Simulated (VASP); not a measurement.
A run of VASP 6.6.1 is set up as follows.

Contents of INCAR:

```
SYSTEM = GaP
PREC = Accurate ; ENCUT = 600
EDIFF = 1E-6 ; ISMEAR = -1
SIGMA = 0.05 ; LREAL = .False.
LASPH = .True. ; NELM = 100
ALGO = Normal ; ISIF = 3
LWAVE = .False. ; LCHARG = .False.
GGA = RP ; IVDW = 11
IBRION = 2 ; NSW = 40
EDIFFG = -0.01
```

The input KPOINTS:

```
regular mesh
0
Gamma
  8 8 4
  0 0 0
```

Contents of POSCAR:

```
GaP
1.0
    3.8417188846      0.0000000000      0.0000000000
   -1.9208594423      3.3270261483      0.0000000000
    0.0000000000      0.0000000000      6.3329327300
Ga P
2 2
Direct
    0.3333333333      0.6666666667      0.0000544900
    0.6666666667      0.3333333333      0.5000544900
    0.3333333333      0.6666666667      0.3739455100
    0.6666666667      0.3333333333      0.8739455100
```

Potentials or basis: VASP PAW PBE potentials, release 64 (Ga_d, P).

Run with:

```sh
$ cat potpaw_PBE.64/Ga_d/POTCAR potpaw_PBE.64/P/POTCAR > POTCAR
$ mpirun -np 1 vasp_std > vasp.out
```

**Question.** What does it give for the relaxed volume?

**Answer.** 20.62 Å³/atom.

**Question.** Estimate the band gap on the k mesh.

**Answer.** 1.42 eV, direct.

Final structure:
```
Ga P
1.0
     3.86518    0.00000    0.00000
    -1.93259    3.34734    0.00000
     0.00000    0.00000    6.37359
Ga P
2 2
Cartesian
  0.0000 2.2316 0.0010
  1.9326 1.1158 3.1878
  0.0000 2.2316 2.3827
  1.9326 1.1158 5.5695
```

Caveat: the PAW data sets were made with another functional, which shifts forces and pressure a little. A k mesh can miss the band edges.

Timing: the RPBE+D3 cell relaxation behind this (4 atoms in its input) took 77 s (wall time) on one MPI rank of Intel Xeon 6975P-C (Granite Rapids). The host was shared with other jobs, which can slow a run.
